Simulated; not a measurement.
# BP: from pressures at one cell to lattice constants

```cif
data_structure
_symmetry_space_group_name_H-M 'F-43m'
_symmetry_Int_Tables_number 216
_cell_length_a 4.5380
_cell_length_b 4.5380
_cell_length_c 4.5380
_cell_angle_alpha 90.000
_cell_angle_beta 90.000
_cell_angle_gamma 90.000
_cell_volume 93.45
loop_
_atom_site_label
_atom_site_type_symbol
_atom_site_symmetry_multiplicity
_atom_site_Wyckoff_symbol
_atom_site_fract_x
_atom_site_fract_y
_atom_site_fract_z
_atom_site_occupancy
B1 B 4 a 0.00000 0.00000 0.00000 1
P1 P 4 c 0.25000 0.25000 0.25000 1
```

The runs use the primitive cell with vectors (0.000, 2.269, 2.269), (2.269, 0.000, 2.269), (2.269, 2.269, 0.000) Å, to which the k mesh refers.

The cell is COD entry 9008835, as deposited and not checked against the literature; nothing was relaxed.

All-electron LAPW, scalar-relativistic.

Settings: a Γ-centred 15×15×15 k mesh, Fermi–Dirac smearing of 0.05 eV, basis error target 1 meV/atom, no spin polarisation.

With PBE, a Birch–Murnaghan fit over five volumes gives V0 = 11.76 Å³/atom, B0 = 161.9 GPa and B0′ = 3.80. At the listed cell (11.68 Å³/atom) the functionals give these pressures:

```csv
functional,P (GPa)
PBE,1.09
LDA,-5.24
PBEsol,-2.01
r²SCAN,-0.20
```

Problem. Taking the stiffness at this cell, B = B0 + B0′P = 166.0 GPa, to hold for all functionals, estimate each one's zero-pressure volume for this shape.

Solution. Murnaghan's form from the cell, V0 = V (1 − B0′P/B)^(−1/B0′), gives LDA 11.34, PBEsol 11.54, r²SCAN 11.67 Å³/atom, against 11.76 for PBE; in length, LDA -1.2 %, PBEsol -0.6 %, r²SCAN -0.3 % from PBE. Each functional's own stiffness differs, by 20 to 30 % at times, and the shifts of volume are uncertain by as much.

Problem. A second PBEsol run at V/V(cell) = 0.96 gives 5.12 GPa. Use both PBEsol points to improve its estimate.

Solution. The mean modulus over that step is −ΔP/Δln V = 175 GPa. A Murnaghan curve with the same B0′ through both points has B0 = 169 GPa and V0 = 11.54 Å³/atom, which confirms the first estimate of 11.54.

Problem. A second r²SCAN run at V/V(cell) = 0.96 gives 7.22 GPa. Use both r²SCAN points to improve its estimate.

Solution. The mean modulus over that step is −ΔP/Δln V = 182 GPa. A Murnaghan curve with the same B0′ through both points has B0 = 169 GPa and V0 = 11.67 Å³/atom, which confirms the first estimate of 11.67.

Cost: 14 timed runs behind this (inputs of 2 atoms) took 14 to 18 s of wall time each (median 16 s), on one thread of Arm Neoverse V1 or Intel Xeon Platinum 8259CL (Skylake/Cascade Lake), where recorded. Launch command of the longest: `dft run input.yaml --threads 1 --pin off --max-ram 3072MiB --backend cpu --events-out ev --progress --plain --runs-dir out`. Some hosts were shared, so the times are rough. The program was a development build.
